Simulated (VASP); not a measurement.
# Cr (P6_3/mmc) in VASP: further runs

One crystal, Cr, is run at these levels: PBEsol; tasks: single point.

Program: VASP 6.6.1. These are calculated values, not measurements. Logs are shortened: lines on timing, memory, paths and dates and some standing lists are left out, and cuts for length are marked.

## (1) The structure

The structure is hexagonal, space group P6_3/mmc (No. 194). Conventional cell: a = 2.714 Å, b = 2.714 Å, c = 4.410 Å, α = 90.00°, β = 90.00°, γ = 120.00°. Cr (site symmetry -6m2) has 12 Cr at 2.71 Å as nearest neighbours.

This isn't the form of Cr at room conditions, which is bcc.

## (2) Single point, PBEsol, collinear spin, ferromagnetic start

Input file INCAR:

```
SYSTEM = Cr
ADDGRID = .FALSE.
ALGO = Normal
EDIFF = 1E-6
ENCUT = 350
GGA = PS
ISIF = 2
ISMEAR = 1
ISPIN = 2
LASPH = .TRUE.
LCHARG = .FALSE.
LMAXMIX = 4
LORBIT = 11
LREAL = .FALSE.
LWAVE = .FALSE.
MAGMOM = 3 3
NELM = 100
PREC = Accurate
SIGMA = 0.1
```

Input file KPOINTS:

```
k-points
0
G
  17 17 9
  0 0 0
```

Input file POSCAR:

```
Cr
1.0
    2.7140000000      0.0000000000      0.0000000000
   -1.3570000000      2.3503929459      0.0000000000
    0.0000000000      0.0000000000      4.4100000000
Cr
2
Direct
    0.6666666667      0.3333333333      0.7500000000
    0.3333333333      0.6666666667      0.2500000000
```

Potentials or basis: VASP PAW PBE potentials, release 64 (Cr_pv).

Run with:

```sh
$ cat potpaw_PBE.64/Cr_pv/POTCAR > POTCAR
$ mpirun -np 1 vasp_std > vasp.out
```

OUTCAR:

```text
SYSTEM = Cr
   EDIFF = 1E-6
   ENCUT = 350
   GGA = PS
   ISIF = 2
   ISMEAR = 1
   ISPIN = 2
   LASPH = .TRUE.
   LORBIT = 11
   LREAL = .FALSE.
   NELM = 100
   PREC = Accurate

 Found    165 irreducible k-points:

 Following reciprocal coordinates:
            Coordinates               Weight
  0.000000  0.000000  0.000000      1.000000
  0.058824  0.000000  0.000000      6.000000
  0.117647  0.000000  0.000000      6.000000
  0.176471  0.000000  0.000000      6.000000
  0.235294  0.000000  0.000000      6.000000
  0.294118 -0.000000  0.000000      6.000000
   k-points           NKPTS =    165   k-points in BZ     NKDIM =    165   number of bands    NBANDS=     19
   number of dos      NEDOS =    301   number of ions     NIONS =      2
   total plane-waves  NPLWV =   9072
   dimension x,y,z NGX =    18 NGY =   18 NGZ =   28
   dimension x,y,z NGXF=    36 NGYF=   36 NGZF=   56
   ions per type =               2
   NGX,Y,Z   is equivalent  to a cutoff of  11.03, 11.03, 10.56 a.u.
   NGXF,Y,Z  is equivalent  to a cutoff of  22.05, 22.05, 21.11 a.u.
 SYSTEM =  Cr
   PREC   = accura    normal or accurate (medium, high low for compatibility)
   ISTART =      0    job   : 0-new  1-cont  2-samecut
   ICHARG =      2    charge: 1-file 2-atom 10-const
   ISPIN  =      2    spin polarized calculation?
   LNONCOLLINEAR =      F non collinear calculations
   LSORBIT =      F    spin-orbit coupling
   LASPH  =      T    aspherical Exc in radial PAW
   ENCUT  =  350.0 eV  25.72 Ry    5.07 a.u.   4.14  4.14  6.73*2*pi/ulx,y,z
   NELM   =    100;   NELMIN=  2; NELMDL= -5     # of ELM steps
   EDIFF  = 0.1E-05   stopping-criterion for ELM
   LREAL  =      F    real-space projection
   EDIFFG = 0.1E-04   stopping-criterion for IOM
   NSW    =      0    number of steps for IOM
   IBRION =     -1    ionic relax: 0-MD 1-quasi-New 2-CG
   NFREE  =      0    steps in history (QN), initial steepest desc. (CG)
   ISIF   =      2    stress and relaxation
   ISYM   =      2    0-nonsym 1-usesym 2-fastsym
   POTIM  = 0.5000    time-step for ionic-motion
   TEBEG  =    0.0;   TEEND  =   0.0 temperature during run
   PSTRESS=    0.0 pullay stress
   NELECT =      24.0000    total number of electrons
   NUPDOWN=      -1.0000    fix difference up-down
   EMIN   =  10.00;   EMAX   =-10.00  energy-range for DOS
   EFERMI =   0.00;   METHOD = LEGACY
   ISMEAR =     1;   SIGMA  =   0.10  broadening in eV -4-tet -1-fermi 0-gaus
   EFERMI_NEDOS =   21; number of points for ismear=-14 and -15
   IALGO  =     38    algorithm
   IMIX   =      4    mixing-type and parameters
     AMIX     =   0.40;   BMIX     =  1.00
     AMIX_MAG =   1.60;   BMIX_MAG =  1.00
  volume/ion in A,a.u.               =      14.07        94.92
  Fermi-wavevector in a.u.,A,eV,Ry     =   1.552681  2.934142 32.801180  2.410819
  Thomas-Fermi vector in A             =   2.657021
   LORBIT       =     11    0 simple, 1 ext, 2 COOP (PROOUT), +10 PAW based schemes
   GGA     = PS    functional components
   LHFCALC =     F    Hartree Fock is set to
   AEXX    =    0.0000 exact exchange contribution
   IVDW    =     0    specifies the selected vdW correction
   LEPSILON=     F    determine dielectric tensor
   LRPA    =     F    only Hartree local field effects (RPA)
 spin polarized calculation
 Methfessel and Paxton  Order N= 1 SIGMA  =   0.10
  energy-cutoff  :      350.00
  volume of cell :       28.13
 maximum number of plane-waves:       430
 NGX is ok and might be reduce to    18
   NGX =  9   NGY =  9   NGZ = 13

 number of electron      23.9999986 magnetization       1.8380051

 Free energy of the ion-electron system (eV)
  ---------------------------------------------------
  ext. energy  EPLUGINS =         0.00000000
  ---------------------------------------------------
  free energy    TOTEN  =       -18.90878511 eV

  energy without entropy =      -18.90859142  energy(sigma->0) =      -18.90872055

 E-fermi :   8.1477     XC(G=0): -12.6941

 val. band max:        8.1466903375   @ k =   0.1176   0.1176   0.0000
 cond. band min:       8.1483878056   @ k =   0.0000   0.0000   0.2222
 fundamental gap:      0.0016974680
 Fermi energy:         8.1476590248

 spin component 1

 k-point     1 :       0.0000    0.0000    0.0000
  band No.  band energies     occupation
      1     -35.1708      1.00000
      2     -34.8264      1.00000
      3     -34.8264      1.00000
      4     -34.7589      1.00000
      5     -34.7589      1.00000
      6     -34.6793      1.00000
[... 11 lines left out ...]
     18       9.5212     -0.00000
     19      14.9742      0.00000
[... 89 lines left out ...]
 k-point     6 :       0.2941   -0.0000    0.0000
  band No.  band energies     occupation
      1     -35.0592      1.00000
      2     -35.0539      1.00000
      3     -34.9907      1.00000
      4     -34.8971      1.00000
      5     -34.7989      1.00000
      6     -34.7328      1.00000
[... 11 lines left out ...]
     18      14.1585      0.00000
     19      14.9889      0.00000

 [... further k-points ...]

 spin component 2

 k-point     1 :       0.0000    0.0000    0.0000
  band No.  band energies     occupation
      1     -34.3878      1.00000
      2     -33.9557      1.00000
      3     -33.9557      1.00000
      4     -33.8870      1.00000
      5     -33.8870      1.00000
      6     -33.8857      1.00000
[... 11 lines left out ...]
     18      10.3825      0.00000
     19      15.9561      0.00000
[... 89 lines left out ...]
 k-point     6 :       0.2941   -0.0000    0.0000
  band No.  band energies     occupation
      1     -34.2681      1.00000
      2     -34.1944      1.00000
      3     -34.1242      1.00000
      4     -34.0280      1.00000
      5     -33.9403      1.00000
      6     -33.9277      1.00000
[... 11 lines left out ...]
     18      14.7289      0.00000
     19      16.0363      0.00000

 [... further k-points ...]

------------------------ aborting loop because EDIFF is reached ----------------------------------------

  FORCE on cell =-STRESS in cart. coord.  units (eV):
  Direction    XX          YY          ZZ          XY          YZ          ZX
  --------------------------------------------------------------------------------------
  -------------------------------------------------------------------------------------
  Total       -5.9501210     -5.9501210     -5.2149029      0.0000000      0.0000000      0.0000000
  in kB     -338.8811977   -338.8811977   -297.0078305      0.0000000      0.0000000      0.0000000
  external PRESSURE =    -324.9234086 kB  Pullay stress =       0.0000000 kB

 VOLUME and BASIS-vectors are now :
 -----------------------------------------------------------------------------
  energy-cutoff  :      350.00
  volume of cell :       28.13
      direct lattice vectors                 reciprocal lattice vectors
     2.714000000  0.000000000  0.000000000     0.368459838  0.212730387  0.000000000
    -1.357000000  2.350392946  0.000000000     0.000000000  0.425460773  0.000000000
     0.000000000  0.000000000  4.410000000     0.000000000  0.000000000  0.226757370

 POSITION                                       TOTAL-FORCE (eV/Angst)
 -----------------------------------------------------------------------------------
      1.35700      0.78346      3.30750        -0.000000      0.000000      0.000000
     -0.00000      1.56693      1.10250         0.000000      0.000000      0.000000
 -----------------------------------------------------------------------------------
    total drift:                               -0.000000      0.000000     -0.000000

  FREE ENERGIE OF THE ION-ELECTRON SYSTEM (eV)
  ---------------------------------------------------
  free  energy   TOTEN  =       -18.9087851099 eV

  energy  without entropy=      -18.9085914177  energy(sigma->0) =      -18.90872055

 total charge

# of ion       s       p       d       tot
------------------------------------------
    1        0.376   6.281   4.051  10.708
    2        0.376   6.281   4.051  10.708
--------------------------------------------------
tot          0.752  12.563   8.102  21.416

 magnetization (x)

# of ion       s       p       d       tot
------------------------------------------
    1        0.001   0.024   0.823   0.849
    2        0.001   0.024   0.823   0.849
--------------------------------------------------
tot          0.002   0.049   1.647   1.697
```

OSZICAR:

```text
N       E                     dE             d eps       ncg     rms          rms(c)
DAV:   1     0.194188337137E+03    0.19419E+03   -0.12025E+04 12764   0.119E+03
DAV:   2    -0.149129544643E+02   -0.20910E+03   -0.20468E+03 12708   0.373E+02
DAV:   3    -0.212317222974E+02   -0.63188E+01   -0.62114E+01 13301   0.782E+01
DAV:   4    -0.213184054256E+02   -0.86683E-01   -0.86605E-01 16258   0.821E+00
DAV:   5    -0.213200845792E+02   -0.16792E-02   -0.16780E-02 14244   0.107E+00    0.192E+01
DAV:   6    -0.186955279918E+02    0.26246E+01   -0.16921E+01 12963   0.445E+01    0.538E+00
DAV:   7    -0.188994685623E+02   -0.20394E+00   -0.69724E-01 13737   0.748E+00    0.284E+00
DAV:   8    -0.189108821381E+02   -0.11414E-01   -0.31074E-02 14806   0.128E+00    0.106E+00
DAV:   9    -0.189077334231E+02    0.31487E-02   -0.10870E-02 14749   0.814E-01    0.338E-01
DAV:  10    -0.189086169035E+02   -0.88348E-03   -0.30720E-03 13650   0.429E-01    0.152E-01
DAV:  11    -0.189087461586E+02   -0.12926E-03   -0.16877E-04 16685   0.115E-01    0.697E-02
DAV:  12    -0.189087823752E+02   -0.36217E-04   -0.49300E-05 13750   0.628E-02    0.267E-02
DAV:  13    -0.189087847062E+02   -0.23310E-05   -0.87747E-06 15182   0.249E-02    0.112E-02
DAV:  14    -0.189087851099E+02   -0.40370E-06   -0.14014E-06  9765   0.103E-02
   1 F= -.18908785E+02 E0= -.18908721E+02  d E =-.193692E-03  mag=     1.8337
```

It took 66 s on 1 thread of Intel Xeon Platinum 8488C (Sapphire Rapids), shared host; peak memory 0.18 GiB.

The run converged, but some of its settings lie outside the range that counts as converged, so its numbers aren't taken as properties of the crystal.

What came out:

```yaml
Free_energy: -18.9088 eV
Pressure: -32.5 GPa
Band_gap_on_the_k_mesh: none (metal or under the smearing width)
Net_moment: 1.84 μB per cell
Site_moments: Cr +0.85 μB
Valence_electrons_inside_the_program's_atomic_spheres: Cr 10.71
```

Caveat: the pressure on the cell as given is tens of GPa; the PAW data sets were made with another functional, which shifts forces and pressure a little.

## (3) Single point, PBEsol, collinear spin, ferromagnetic start

INCAR: that of step 2 with these lines changed.

```diff
@@ -4,3 +4,3 @@
 EDIFF = 1E-6
-ENCUT = 350
+ENCUT = 500
 GGA = PS
```

Input file KPOINTS:

```
k-points
0
G
  15 15 8
  0 0 0
```

POSCAR is that of step 2.

Potentials or basis: VASP PAW PBE potentials, release 64 (Cr_pv).

Run with:

```sh
$ cat potpaw_PBE.64/Cr_pv/POTCAR > POTCAR
$ mpirun -np 1 vasp_std > vasp.out
```

It took 67 s on 1 thread of Intel Xeon Platinum 8488C (Sapphire Rapids), shared host; peak memory 0.21 GiB.

These settings aren't checked as converged: the numbers below hold their error.

Results:

```
Free energy                                           : -18.8980 eV
Pressure                                              : -32.0 GPa
Band gap on the k mesh                                : none (metal or under the smearing width)
Net moment                                            : 1.82 μB per cell
Site moments                                          : Cr +0.84 μB
Valence electrons inside the program's atomic spheres : Cr 10.71
```

Caveat: the pressure on the cell as given is tens of GPa; the PAW data sets were made with another functional, which shifts forces and pressure a little.

## (4) Single point, PBEsol, collinear spin, ferromagnetic start

INCAR: that of step 3 with these lines changed.

```diff
@@ -4,3 +4,3 @@
 EDIFF = 1E-6
-ENCUT = 500
+ENCUT = 400
 GGA = PS
```

Input file KPOINTS:

```
k-points
0
G
  17 17 9
  0 0 0
```

POSCAR is that of step 3.

Run with:

```sh
$ cat potpaw_PBE.64/Cr_pv/POTCAR > POTCAR
$ mpirun -np 1 vasp_std > vasp.out
```

Wall time 72 s (1 thread of Intel Xeon Platinum 8488C (Sapphire Rapids), shared host); peak memory 0.19 GiB.

The run converged, but some of its settings lie outside the range that counts as converged, so its numbers aren't taken as properties of the crystal.

What came out:

| Property | Result |
| --- | --- |
| Free energy | -18.8994 eV |
| Pressure | -33.1 GPa |
| Band gap on the k mesh | none (metal or under the smearing width) |
| Net moment | 1.84 μB per cell |
| Site moments | Cr +0.85 μB |
| Valence electrons inside the program's atomic spheres | Cr 10.71 |

Caveat: the pressure on the cell as given is tens of GPa; the PAW data sets were made with another functional, which shifts forces and pressure a little.

## (5) The reference run

An earlier run on the cell as given: functional PBE; potentials or basis VASP PAW PBE potentials, release 64 (Cr_pv); cutoff 520 eV; k mesh 11 × 11 × 6; occupations fermi-dirac, width 0.05 eV; collinear spin, ferromagnetic start; starting moments [3.0, 3.0] μB.

* Pressure: -25.5 GPa
* Band gap on the k mesh: none (metal or under the smearing width)
* Net moment: 1.77 μB per cell
* Site moments: Cr +0.82 μB
* Valence electrons inside the program's atomic spheres: Cr 10.72
